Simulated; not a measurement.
# Calculated gradients and hyperfine constants around a point defect for CsPbBr3 with Ni replacing Pb

Defect: Ni replacing Pb, neutral cell, 20 atoms; a supercell of CsPbBr3 (cubic perovskite type, Pm-3m) built from a COD entry, with the ions relaxed around the defect (PBE).

Space group Fmm2 (No. 42); a = 11.7400, b = 16.6029, c = 16.6029 Å.

```
site  Wyckoff  site symmetry       x       y       z
 Cs1       8d            .m.  0.2253  0.0000  0.2620
 Cs3       8b            ..2  0.2500  0.2500  0.9901
  Ni       4a            mm2  0.5000  0.0000  0.9873
 Pb6       4a            mm2  0.0000  0.0000  0.9988
 Pb7       8c            m..  0.5000  0.7646  0.2345
 Br9       8c            m..  0.5000  0.1134  0.1113
Br10       8c            m..  0.5000  0.6194  0.1324
Br11       8c            m..  0.0000  0.8654  0.8832
Br12       8c            m..  0.5000  0.8882  0.8872
Br17       8d            .m.  0.2702  0.0000  0.9962
Br19       8b            ..2  0.7500  0.2500  0.2565
```

One atom of each set is listed; the run and its k-mesh use a cell of 20 atoms with edges of 10.17, 10.17, 10.17 Å.

Computed with an electronic-structure code: DFT, PBE, plane waves and PAW, scalar-relativistic, collinear spin, 420 eV cutoff, Γ-centred 2×2×2 k-points, Fermi–Dirac smearing 0.01 eV. Start moments as typed (μB): 2 on each Ni, none on the rest.

Conventions: |V_zz| ≥ |V_yy| ≥ |V_xx|, η = (V_xx − V_yy)/V_zz, C_Q = eQV_zz/h.

Moments used: Q(61Ni) = 162.0 mb; Q(79Br) = 308.7 mb; Q(133Cs) = -3.430 mb. A dash for C_Q marks nuclei without such a moment.

A_iso = (2μ₀/3) g_e μB g_N μN ρ_s(0)/(2S h), the Fermi-contact part, from the all-electron spin density at the nucleus; none is given for heavy atoms that carry spin.

The last gradient column comes from a run on the pure host: its own cell of 5 atoms at the same lattice, PBE, 6×6×6 k-points, ions relaxed with PBE. Small differences can come from the two k-meshes.

Task: List the sites by distance from the defect with their parameters.

Result: The cell carries 2 unpaired electrons (S = 1).

```csv
site,atoms alike,distance (Å),to the next image (Å),V_zz (10²¹ V/m²),η,C_Q (MHz),V_zz (η) in the pure host,m (μB),A_iso (MHz)
Ni,1,0.00,10.17,1.68,0.45,6.58,Pb 0.00,1.42,43.1 (61Ni)
Br12,2,2.49,8.88,30.5,0.01,228,20.4 (0.00),0.07,60.0 (81Br)
Br17,2,2.70,8.75,30.9,0.01,231,20.4 (0.00),0.06,70.0 (81Br)
Br9,2,2.79,8.77,31.5,0.02,235,20.4 (0.00),0.03,63.3 (81Br)
Cs1,2,4.58,5.59,-2.18,0.12,0.181,0.00,0.00,-0.6 (133Cs)
Cs3,2,5.08,5.08,-1.63,0.35,0.135,0.00,0.00,-0.4 (133Cs)
Pb7,2,5.67,6.08,3.85,0.10,–,0.00,0.01,241.5 (207Pb)
Pb6,1,5.87,5.87,14.01,0.15,–,0.00,0.02,323.2 (207Pb)
Br10,2,6.22,6.65,20.4,0.06,152,20.4 (0.00),0.01,1.0 (81Br)
Br19,2,6.37,6.37,20.1,0.04,150,20.4 (0.00),0.01,1.8 (81Br)
```

The nearest sites are listed, then the nearest (where missing) and the farthest of each element: 10 of 11 sites, with |V_zz| up to 19.89 on the others.

Against the pure host, among the host's own atoms, the gradient tensor moves most on Pb6 at 5.87 Å, by 14.01 along its most changed direction (V_zz from 0.00 to 14.01); on Br19, the farthest listed (6.37 Å), it moves by 3.25.

The impurity has 6 Br at 2.49–2.79 Å.

The defect repeats with the cell of 20 atoms, so it feels its images. Cs3, Pb7, Pb6, Br10 and Br19 lie about as near to a second image as to the first, so V_zz and η there (zeros too) aren't those beside a lone defect. The centre was started off its lattice site, so that it could distort. This high-symmetry form of CsPbBr3 is unstable when cold, to tilts of the octahedra. The symmetry of the cell holds that distortion back, wholly or in part, and it would change the field gradients, the more the larger the distortion. Spin–orbit coupling is left out, which by the program's warning shifts gradients at and beside heavy atoms such as Pb by some per cent, and by up to a factor of two. With these PAW files V_zz is typically within 2 to 3 % of all-electron values, but misses above 10 % occur on Ni. Semilocal functionals spread defect spins too far and underestimate core polarisation. Measured constants also hold orbital terms, which on transition-metal ions can be as large as the contact part and opposite in sign.

Of two timed runs behind this (inputs of 5 to 20 atoms), the shorter took 24 s of wall time and the longer 3.4 min, on 1 to 4 threads of Arm Neoverse N1 or Arm Neoverse V2. Launch command of the longer: `dft run input.yaml --threads 4 --pin off --max-ram 8192MiB --backend cpu --events-out ev --progress --plain --runs-dir out`. The machines were shared with other jobs. The program was a development build.
